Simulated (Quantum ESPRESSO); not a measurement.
BeSe under changes of volume

One of the cells (16.290 Å³/atom); the others are scaled copies at fixed shape and fractional positions:

```
Se Be
1.0
     0.00000    2.53500    2.53500
     2.53500    0.00000    2.53500
     2.53500    2.53500    0.00000
Se Be
1 1
Direct
  0.75000 0.75000 0.75000
  0.00000 0.00000 0.00000
```

- Program: Quantum ESPRESSO 7.5
- Functional: PBEsol
- Potentials or basis: GBRV 1.5 PBEsol
- Cutoff: 612 eV
- Density cutoff: 4898 eV
- k mesh: 9 × 9 × 9
- Occupations: fermi-dirac, width 0.05 eV
- Spin: no spin polarisation

| volume (Å³/atom) | energy over the lowest point (meV/atom) | pressure (GPa) | gap on the mesh (eV) |
| --- | --- | --- | --- |
| 15.313 | ? | ? | ? |
| 15.639 | 26.65 | 7.2 | 2.37 |
| 15.965 | 14.20 | 5.1 | 2.42 |
| 16.290 | 5.85 | 3.1 | 2.46 |
| 16.616 | 1.23 | 1.4 | 2.51 |
| 16.942 | 0.00 | -0.2 | 2.55 |
| 17.268 | 1.87 | -1.7 | 2.59 |

Question: What does the run at 15.313 Å³/atom give?

Answer: Energy over the lowest point 43.63 meV/atom; pressure 9.5 GPa; gap on the mesh 2.32 eV.

Worked out: A Birch-Murnaghan fit of order 3 (a polynomial in V^(-2/3)) to the other rows has its minimum at 16.90 Å³/atom with B0 = V·E''(V) = 80 GPa and B' = 3.8. It gives 43.62 meV/atom at 15.313 Å³/atom, against the run's 43.63, and -dE/dV = 9.5 GPa, against 9.5. A straight line through the other rows of the gap, of slope 2.22 eV per unit of ln V, extrapolates to 2.33 eV, against the run's 2.32.

Energies are extrapolated to zero smearing.

Caveats: an odd mesh through Γ misses points on the zone boundary, where band edges often lie. Spin-orbit coupling on Se is left out.

Timing: 7 timed runs behind this (PBEsol single point; inputs of 2 atoms) needed 4.6 to 5.4 s of wall time each (median 5.2 s), on 2 MPI ranks of Intel Xeon Platinum 8488C (Sapphire Rapids). Launch command: `OMP_NUM_THREADS=1 mpirun -n 2 pw.x -nk 2 -in pw.in > pw.out`. The hosts were shared with other jobs.
